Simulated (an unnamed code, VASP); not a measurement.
## Cross-check of Li27HF27 (start site: H_i (bond centre, by F)) between VASP and the unnamed code

Aim: how closely do two programs agree when they are given the same cell, functional and k mesh? The cell is taken from a series of runs on this material, whose earlier steps may have relaxed, scaled, displaced or heated it; both programs get it as it stands.

Main program and level: unnamed code; plane waves, with VASP 6.6.1 beside it; HSE06.

## (1) The structure

The cell holds 55 atoms: 27 Li, 27 F and 1 H. Its edges and angles: a = 8.499 Å, b = 8.499 Å, c = 8.499 Å, α = 60.0°, β = 60.0°, γ = 60.0°. It derives from LiF (LiF (Fm-3m)). Nearest the centre at fractional (0.417, 0.583, 0.583): F41 at 0.83 Å, H55 at 0.98 Å, Li18 at 1.30 Å, F42 at 1.95 Å, F33 at 2.24 Å, F44 at 2.24 Å, F35 at 2.30 Å, Li26 at 2.31 Å. The cell carries charge +1.

Structure file:

```xyz
55
Lattice="0.0000 6.0099 6.0099 6.0099 0.0000 6.0099 6.0099 6.0099 0.0000" Properties=species:S:1:pos:R:3 pbc="T T T"
Li    6.0163   12.0114    6.0102
Li    1.9898    7.9849    6.0104
Li    4.0027    9.9977    6.0102
Li    8.0117   11.9990    8.0199
Li    3.9798    1.9881    2.0370
Li    6.0024    4.0103    2.0365
Li    4.0253    5.9875    9.9838
Li    6.0039    7.9968   10.0105
Li    8.0127    9.9752    9.9839
Li    6.0040    7.9969    2.0100
Li    2.0029    3.9651    2.0369
Li    4.0251    5.9876    2.0365
Li    1.9942    1.9794    3.9326
Li    4.0020    3.9873    4.0205
Li    6.0093    5.9944    3.9300
Li    4.1089    1.9690    6.0103
Li    6.0222    3.8841    6.0101
Li    8.2834    5.7194    6.0106
Li    6.0023    4.0105    9.9838
Li    2.0017    5.9891    4.0006
Li    9.9900    7.9979    9.9838
Li    1.9839    4.0941    6.0104
Li    3.8989    6.0074    6.0101
Li    5.7341    8.2685    6.0106
Li   10.0124    9.9976    8.0000
Li    6.0096    5.9949    8.0894
Li    8.0045    7.9898    8.0888
F     1.9915    1.9767    2.0193
F     4.0026    3.9878    2.0094
F     6.0138    5.9990    2.0183
F     3.9815    1.9790    4.0416
F     6.0110    4.0084    4.0407
F     8.0320    5.9669    4.0206
F     6.0168    1.9747    6.0102
F     8.0171    3.9402    6.0105
F    10.0614    5.9838    6.0100
F     1.9939    3.9667    4.0416
F     4.0232    5.9962    4.0406
F     5.9817    8.0172    4.0205
F     4.0023    3.9875    6.0103
F     6.2033    6.1886    6.0109
F     7.8037    7.7889    6.0096
F     6.0109    4.0081    7.9800
F     8.0324    5.9672    7.9999
F     9.9910    7.9888    7.9787
F     1.9895    6.0020    6.0102
F     3.9550    8.0024    6.0105
F     5.9986   10.0466    6.0100
F     4.0229    5.9961    7.9800
F     5.9820    8.0176    8.0000
F     8.0036    9.9763    7.9787
F     6.0139    5.9991   10.0017
F     8.0015    7.9868   10.0017
F    10.0125    9.9977   10.0111
H     7.0028    6.9880    6.0100
```

## (2) the unnamed code: single point, HSE06

The unnamed code runs on its PAW soft_1 files.

With cell and atoms fixed, the geometry can't cause a difference; cores, projectors, grids and the points listed under the comparison can.

The input, input.yaml:

```yaml
crystal:
  checkpoint: "../qp1.hrelax.run"
  host: checkpoint
total_charge: 1
basis:
  ecutwfc: 420
  xc_grid: 2
hamiltonian:
  xc: hse06
  pseudopotentials: { kind: paw, paw: { folder: soft_1 } }
kpoints:
  mp_grid: { grid: [1, 1, 1] }
scf:
  occupations: { method: fixed }
  max_iter: 100
output:
  forces: true
  charged_corrections:
    epsilon: 2.09
    static_epsilon: 9.46
    defect_position: [0.416667, 0.583333, 0.583333]
  eigenvalues: true
  eigenstates: { localisation: true }
  populations: true
checkpoint:
  read: "../qp1.hrelax.run"
  write: "../qp1.hyb.run"
  compress: false
  write_wavefunctions: false
  write_every: 100000
```

Launch:

```
$ dft run input.yaml --threads 4 --pin off --max-ram 14131MiB --backend cpu --events-out ev --progress --plain --runs-dir out
```

Numbers of over 12 decimals in the logs are rounded to 6 here.

The log of the run:

```text
Warning: at least one further symmetry operation maps every atom of the structure, as the run holds it, onto an atom to within 3.04e-5 (fractional), and is not used: no operation is sought that the atoms, as the run holds them, miss by more than 2.00e-5, twice crystal.symmetry.tolerance (1.0e-5). The run uses 1 unitary operations. The run imposes no operation that its atoms and lattice do not hold. Figures that only  [...]
crystal.checkpoint: the structure is that of <dir>, a `relax` run, at its step 4: its result, under hse06 at a charge of 1 e; 55 atoms read, 0 with a starting moment; crystal.structure_sha256 for this input is
exact exchange: scf.exx.singularity resolves to wigner_seitz, which cuts the screened interaction at the faces of the exchange supercell's Wigner-Seitz cell, so that each pair interacts once, at the shortest of its separations (the periodic images that this leaves out come, for a point-like exchange hole, to about 0.064 eV on a filled level). The cut falls within the interaction's reach, and what an exchange supercel [...]
Engine: dft, aarch64-unknown-linux-gnu
Pseudopotentials: kind: paw
Pseudopotential: Li, paw, valence charge 3, recommended cutoff 420 eV (normal), soft_1/Li.paw
Pseudopotential: F, paw, valence charge 7, recommended cutoff 420 eV (normal), soft_1/F.paw
Pseudopotential: H, paw, valence charge 1, recommended cutoff 420 eV (normal), soft_1/H.paw
Functional definition: HSE06
  parameter a = 0.25
  parameter omega = 0.11/bohr
  exchange = pbe_x - a*pbe_x_sr(omega) + a*exact_x_sr(omega)
  correlation = pbe_c
davidson cushion auto → on  (no smearing: the cushion is to keep the highest requested band from converging to the state above it; pin scf.eigensolver.cushion to override)
Crystal: 55 atoms, lattice volume = 434.138 Å³
Basis set: ecut = 420 eV, 8441 PW (Γ), exchange–correlation on 120×120×120 points (8 copies of the dense FFT grid, shifted against one another)
Bands: 190, of which v1, the nominal top of the filled ones, is band 135 counted from 1 (134 counted from 0)
Symmetry: 1 space group operations
Space group: P1 (ITA 1), of the structure as read, at distance tolerance 7.6e-5 Å
k-points: 1
Non-local potential: Li, projectors of the file, l = 0: 3, l = 1: 2, l = 2: 1
Non-local potential: F, projectors of the file, l = 0: 2, l = 1: 2, l = 2: 1
Non-local potential: H, projectors of the file, l = 0: 2, l = 1: 1
PAW form: soft (Blöchl's): semilocal exchange-correlation on the pseudo side does not see the compensation charge
PAW frozen core: F, regenerated for the run's functional, and the local potential with it (the file was generated under x = pbe(κ = 0.804, μ = 0.219515), c = pbe(β = 0.066725))
PAW one-centre angular grid: Li, 110 points (default); XC on 160 Gauss nodes
PAW one-centre angular grid: F, 110 points (default); XC on 64 Gauss nodes
PAW one-centre angular grid: H, 110 points (default); XC on 64 Gauss nodes
Initial density: read from a saved state, or passed on in memory by an earlier SCF of this step, an earlier step, the calling program or the single point that the run made first
Stability of the state it starts from, as read at its close in the unpolarized treatment: not read, because the functional holds exact exchange (a hybrid, or Hartree-Fock), whose exchange loop this test does not read (fock_operator)
Initial wavefunctions: those read from a saved state, or passed on in memory by an earlier step or the calling program
[...]
Frozen-core exchange: fock
SCF iter   1: F=—  HF=-27454.036428 eV  |F-HF|=—  |Δ(HF+E_count)|=         —  Δρ=1.70e-7  dr2=3.80e-11  ethr=4.06e-12 (applied; sched 1.00e-12)  ⟨swp⟩=2.0  Hψ=418  notcnv=0
SCF iter   2: F=-27454.036428 eV  HF=-27454.036428 eV  |F-HF|=7.28e-12  |Δ(HF+E_count)|=  1.46e-11  Δρ=7.60e-8  dr2=6.36e-12  ethr=4.06e-12 (applied; sched 1.00e-12)  ⟨swp⟩=2.0  Hψ=418  notcnv=0
SCF 2 converged in 2 iterations: F = -27454.036428 eV  dr2 = 6.36e-12
  Residual-converged pass: ⟨swp⟩=2.0  Hψ=356  notcnv=0  max |occ|·‖R‖ = 1.0e-7 eV (tolerance 2.7e-7 eV)  dr2=6.69e-12  dr2_onsite=6.63e-13  max |Δocc| = 0.0e0
hybrid outer 2: dexx = +1.819e-12 eV, tail = 1.40e-11 eV, Δε = 2.07e-6 eV (about 3.19e-6 eV left of the loop's levels), ΔF = 1.82e-6 eV/Å (tail 1.90e-5)
hybrid SCF converged: 2 outer / 4 inner (+0 warm-up), last move |dexx| = 1.82e-12 eV, tail = 1.40e-11 eV
Stability not checked: this state was not tested for a lower state beside it, because the functional holds exact exchange (a hybrid, or Hartree-Fock), whose exchange loop this test does not read (fock_operator; see scf.lower_state_search)
Free energy (F): -27454.036428 eV
Frozen-core exchange: fock
Harris-Foulkes:  -27454.036428 eV  (|F-HF|=7.28e-12)
Internal energy: -27454.036428 eV  (E = F + TS)
E sigma→0 (E₀):  -27454.036428 eV
Fermi energy:    -0.550317 eV
--- Per-component energies (eV) ---
  E_band       = -3831.033362
  E_kinetic    = 5897.659413
  E_local      = -17644.450014  (includes V_loc(G=0)·N_el)
  E_nonlocal   = 1791.304889
  E_hartree    = 6160.719197
  E_xc         = -1894.199008
  E_vxc        = -2410.423394  (∫ρ·V_xc dr)
  E_exx        = -1037.659507  (= α·E_x^exact, valence–valence)
  E_paw        = -5628.207027  (= ΣΔE_a)
  E_vpaw       = -1711.269527  (= ΣTr[D̂ρ^β])
  E_aug_tail   = 0.025861  (compensation charges beyond the density's cutoff)
  E_ewald      = -15098.414893
  E_core_change = -0.815340  (= ΣΔE_core)
  E_smearing   = -0.000000  (= −TS)
  E_closure    = -0.000000  (closes the sum)
  E_deformation_potential = 15.853672  (in the stress; not in F)
  Σ components = -27454.036428   (vs F -27454.036428, Δ=-3.64e-12)
--- Forces (eV/Å), atoms counted from 1 ---
  atom   1  Li    -0.00268466    -0.00279285    -0.00000922
  atom   2  F      0.00113640     0.00119479     0.00016907
  atom   3  Li     0.00231237     0.00246744    -0.00019971
  atom   4  F     -0.00002854     0.00007316     0.00090251
  atom   5  Li    -0.00001853     0.00003497     0.00001384
  atom   6  F     -0.00141609    -0.00135368     0.00059395
  atom   7  Li    -0.00088583     0.00012418     0.00886287
  atom   8  F     -0.00216232    -0.00093103     0.00466973
  atom   9  Li     0.00572968     0.00117803     0.00124650
  atom  10  F      0.00050726     0.00112991     0.00474295
  atom  11  Li    -0.00164277    -0.00530140     0.00151406
  atom  12  F      0.00302923    -0.00191095    -0.01337821
  atom  13  Li    -0.00597944    -0.00121693    -0.00115970
  atom  14  F     -0.00445588     0.00456020     0.00004788
  atom  15  Li     0.00039694    -0.00040372    -0.00884437
  atom  16  F      0.00181389     0.00141016    -0.00035916
  atom  17  Li     0.00159670     0.00529662    -0.00150600
  atom  18  F     -0.00119845    -0.00185840     0.00038985
  atom  19  Li     0.00007622    -0.00085204     0.00888402
  atom  20  F     -0.00098706    -0.00218453     0.00469976
  atom  21  Li     0.00130742     0.00563343     0.00129530
  atom  22  F      0.00120470     0.00057345     0.00473804
  atom  23  Li    -0.00523065    -0.00159548     0.00153709
  atom  24  F     -0.00179401     0.00297923    -0.01329054
[...]
atom  48  F     -0.00020210    -0.00090212    -0.00397338
  atom  49  Li    -0.00076739    -0.00071204    -0.00263893
  atom  50  F     -0.00142548    -0.00144421    -0.00028141
  atom  51  Li    -0.00237791    -0.00246928     0.00465651
  atom  52  F      0.00108172     0.00102932    -0.00060659
  atom  53  Li     0.00216125     0.00203782     0.00217966
  atom  54  F     -0.00012494    -0.00016470    -0.00081845
  atom  55  H      0.00113627     0.00126268     0.00067244
  max |Σ_I F_I| component: 1.56e-5 eV/Å
--- Charged-cell corrections in eV (Makov–Payne, q = +1.000 e, ε = 2.090 of the electrons, 9.460 with the ions) ---
  F (periodic)     = -27454.036428  (uncorrected; the corrections below are reported, never added to it)
  E_corr1          = +1.314032  (monopole, q²α_M/2εL)
  F Makov-Payne    = n/a  (the rows are of the electrons' constant alone; dft place-levels tells what screens the charge)
  no potential alignment in this run, which stands beside a crystal: run the host's input off dft write-host-input, and read the two finished runs by dft place-levels (neither reads a slab, a wire or a sheet, whose cell leaves a vacuum)
--- Band table (eV) ---
  k-point 0: bands = [... 131 lower, -0.6377, -0.5727, -0.5615, -0.5503, 10.6819, 12.0852, 12.4024, 12.6088, ... 51 higher]
--- Löwdin populations: 55 sites ---
  site symbol       q [e]
     0     Li      2.2045
     1      F      7.7411
     2     Li      2.2045
     3      F      7.7388
     4     Li      2.2045
     5      F      7.7411
     6     Li      2.2053
     7      F      7.7394
     8     Li      2.2063
     9      F      7.7395
    10     Li      2.2063
    11      F      7.7392
    12     Li      2.2063
    13      F      7.7432
    14     Li      2.2053
    15      F      7.7413
    16     Li      2.2063
    17      F      7.7413
    18     Li      2.2053
    19      F      7.7394
    20     Li      2.2063
    21      F      7.7395
    22     Li      2.2063
    23      F      7.7392
[...]
47      F      7.7394
    48     Li      2.2064
    49      F      7.7411
    50     Li      2.2049
    51      F      7.7411
    52     Li      2.2049
    53      F      7.7389
    54      H      0.5892
  spilling = 0.004797 (of n_electrons = 270.000000)
```

Wall time 17 s (4 threads of Arm Neoverse V2, shared host); peak memory 0.96 GiB.

## (3) VASP: single point, HSE06

The same cell, functional and mesh now go to VASP, with its own data sets.

Lines of VASP's logs that name or quote its potential files are left out.

The run reads the wave functions of an earlier VASP run, which isn't shown here.

The input, INCAR:

```
SYSTEM = Li27HF27
PREC = Accurate
ENCUT = 650
EDIFF = 1E-06
NELM = 100
ISMEAR = 0
SIGMA = 0.01
LREAL = Auto
ALGO = Normal
LHFCALC = .TRUE.
AEXX = 0.25
GGA = PE
HFSCREEN = 0.208
LASPH = .TRUE.
NELECT = 270
NBANDS = 173
PRECFOCK = Fast
LORBIT = 11
LWAVE = .FALSE.
LCHARG = .FALSE.
ISIF = 2
```

The input, POSCAR:

```
Li27HF27
1.0
    0.0000000000      6.0098815534      6.0098815534
    6.0098815534      0.0000000000      6.0098815534
    6.0098815534      6.0098815534      0.0000000000
Li F H
27 27 1
Direct
    0.9987962007      0.0012567138      0.9998067144
    0.9988070620      0.0012765471      0.3298163529
    0.9987932797      0.0012607129      0.6647520375
    0.9989579667      0.3354989507      0.9975923312
    0.0037660455      0.3351689501      0.3270466311
    0.0036902033      0.3351715810      0.6635903059
    0.9938641580      0.6673702500      0.0024088967
    0.9986347981      0.6670361426      0.3319670997
    0.9938980921      0.6673430418      0.6659062702
    0.3330307312      0.0014222761      0.9975935402
    0.3327115047      0.0062172915      0.3270464860
    0.3327084475      0.0061541401      0.6635871767
    0.3259439813      0.3284102852      0.0034073846
    0.3332674040      0.3357213181      0.3301822834
    0.3257272782      0.3281934304      0.6717025238
    0.3220112022      0.6780652157      0.0056225226
    0.3221340190      0.6779028394      0.3241465685
    0.2867438686      0.7133802483      0.6649162466
    0.6649027083      0.9963357222      0.0024083097
    0.6645749412      0.0010923563      0.3319687385
    0.6648768645      0.9963587088      0.6659113556
    0.6756035131      0.3244757560      0.0056285844
    0.6754400899      0.3245987235      0.3241492293
    0.7109086653      0.2892043204      0.6649152939
    0.6643366291      0.6668042568      0.9991824541
    0.6717805001      0.6742338904      0.3257255964
    0.6717336948      0.6741865896      0.6577038985
    0.1667627396      0.1692267047      0.1621521883
    0.1659384274      0.1684055289      0.4976049205
    0.1666803906      0.1691466068      0.8315102473
    0.1696556800      0.5028437655      0.1596421495
    0.1695606206      0.5027763654      0.4974154196
    0.1626932463      0.5063028846      0.8301550493
    0.1637432753      0.8363156265      0.1648369755
    0.1608623327      0.8392392919      0.4947529730
    0.1607699104      0.8392576035      0.8348867428
    0.5003790201      0.1721169565      0.1596459585
    0.5003147576      0.1720195522      0.4974142466
    0.5038395168      0.1651476880      0.8301588203
    0.4988030500      0.5012609354      0.1646896313
    0.4988646442      0.5013053747      0.5308753189
    0.4987463876      0.5012126770      0.7972648399
    0.4972811019      0.8305340531      0.1696373817
    0.4937481447      0.8373807960      0.4991526392
    0.4972159602      0.8303794839      0.8320569542
    0.8338555061      0.1662030467      0.1648395654
    0.8367798975      0.1633193181      0.4947555288
    0.8367853054      0.1632391685      0.8348880052
    0.8280746983      0.4997426836      0.1696343204
    0.8349194170      0.4962178002      0.4991486947
    0.8279193882      0.4996788881      0.8320571978
    0.8308752357      0.8333383838      0.1673356659
    0.8308738420      0.8333335207      0.4980642765
    0.8316570540      0.8341185535      0.8318871365
    0.4987768269      0.5012387336      0.6639695321
```

The input, KPOINTS:

```
Automatic mesh
0
Gamma
1 1 1
0 0 0
```

PAW data sets: Li_sv, F and H (PBE family, release 64).

Launch:

```
$ export OMP_NUM_THREADS=3
$ mpirun -np 1 vasp_gam
```

The log of the run:

```text
[banner, memory and clock lines left out]
running    1 mpi-ranks, on    1 nodes
[...]
Offloading initialized ...    1 GPUs detected
[...]
LDA part: xc-table for (Slater+PW92), standard interpolation
 found WAVECAR, reading the header
 POSCAR, INCAR and KPOINTS ok, starting setup
[...]
reading WAVECAR
 the WAVECAR file was read successfully
 initial charge from wavefunction
 entering main loop
       N       E                     dE             d eps       ncg     rms          rms(c)
DAV:   1    -0.312880515698E+03   -0.31288E+03   -0.44973E+00   372   0.845E+00    0.155E+00
DAV:   2    -0.312918428982E+03   -0.37913E-01   -0.49710E-01   492   0.186E+00    0.971E-01
DAV:   3    -0.312904131848E+03    0.14297E-01   -0.38007E-02   452   0.584E-01    0.621E-01
DAV:   4    -0.312901464496E+03    0.26674E-02   -0.42844E-03   460   0.157E-01    0.407E-01
[...]
DAV:   8    -0.312899587536E+03    0.33568E-04   -0.19239E-05   436   0.162E-02    0.447E-02
DAV:   9    -0.312899580299E+03    0.72362E-05   -0.70271E-06   404   0.101E-02    0.269E-02
DAV:  10    -0.312899579885E+03    0.41483E-06   -0.25796E-06   276   0.654E-03
   1 F= -.31289958E+03 E0= -.31289958E+03  d E =-.628788E-43
```

From OUTCAR (step 3):

```text
  Total       -3.4976405     -3.4564681     -5.9396892     -2.4237642      0.1203318      0.1119853
  in kB      -12.9079722    -12.7560260    -21.9203039     -8.9448531      0.4440820      0.4132796
  external PRESSURE =     -15.8614340 kB  Pullay stress =       0.0000000 kB

 POSITION                                       TOTAL-FORCE (eV/Angst)
 -----------------------------------------------------------------------------------
      6.01627     12.01137      6.01020        -0.006285      0.002332      0.000235
      1.98983      7.98487      6.01038         0.004101      0.002630     -0.000500
      4.00266      9.99771      6.01021         0.001203      0.002888     -0.000618
      8.01172     11.99903      8.01993         0.001477      0.001049      0.005140
      3.97984      1.98815      2.03696         0.003732     -0.000702     -0.000084
      6.00244      4.01028      2.03652         0.001211     -0.005795     -0.001520
      4.02529      5.98748      9.98382        -0.006409     -0.000493      0.000085
      6.00389      7.99676     10.01049         0.001528      0.002918     -0.004856
      8.01267      9.97523      9.98386         0.000788      0.004326     -0.000871
      6.00397      7.99689      2.01002         0.000829      0.002301      0.004560
      2.00288      3.96507      2.03692         0.000361      0.004235      0.000515
      4.02507      5.98762      2.03652        -0.005484     -0.001079      0.000074
      1.99418      1.97936      3.93259         0.005059      0.002466      0.007711
      4.00200      3.98725      4.02054         0.002895      0.002730      0.000369
[...]
-----------------------------------------------------------------------------------
    total drift:                                0.006345      0.024140     -0.003175

  FREE ENERGIE OF THE ION-ELECTRON SYSTEM (eV)
  ---------------------------------------------------
  free  energy   TOTEN  =      -312.8995798846 eV

  energy  without entropy=     -312.8995798846  energy(sigma->0) =     -312.89957988

[... 3 further parts left out ...]
[key lines of the parts left out:]
E-fermi :  -2.4845
```

The run ends at a pressure of -1.59 GPa, with forces up to 0.12 eV/Å.

## (4) Differences

Known differences besides the potentials themselves: exact exchange at q = 0 is treated differently, which shows on coarse meshes; VASP keeps PBE cores, the unnamed code makes them for the functional; fixed occupations in the unnamed code, narrow Gaussian smearing in VASP; the cutoff is 420 eV in the unnamed code and 650 eV in VASP (PREC = Accurate, projectors in real space); VASP takes a coarser grid for exact exchange (PRECFOCK = Fast). Total energies have different zeros and are not compared.

The two programs side by side:

| quantity | unnamed code | VASP | difference |
| --- | --- | --- | --- |
| gap on the k mesh (eV) | 11.232 | 11.229 | +0.003 |

The largest component of a force difference here is 66 meV/Å. A gap on the mesh is an upper bound, since the band edges may lie between its points. The cell carries a charge of +1 e against a uniform background, so its pressure also hangs on how the neutralising background is counted, and in a defect's cell a gap may be the spacing between its levels.

## (5) What came out

| Quantity | Value |
| --- | --- |
| difference in gap on the k mesh (single point, HSE06) | 0.0032 eV |
| r.m.s. force difference (single point, HSE06) | 12 meV/Å |

In words: The r.m.s. force difference is 12 meV/Å (single point, HSE06), at about the 12 meV/Å picked in this series as the mark of a large difference. How closely two codes agree says nothing of how well the functional describes the real material.

[Lines on the potential files, build, host, timing and source positions are cut from VASP's logs without a mark.]

[Logs are printed without paths, hosts, clocks, repeated set-up lines and the standing remarks that a program may print on its own settings, such as how far it seeks lower states.]

[Hosts, paths, dates, database ids (printed as entryN), source tags and the programs' standing remarks are cut or masked in the printed files.]

[VASP runs that did not converge can be left out without a line of their own.]
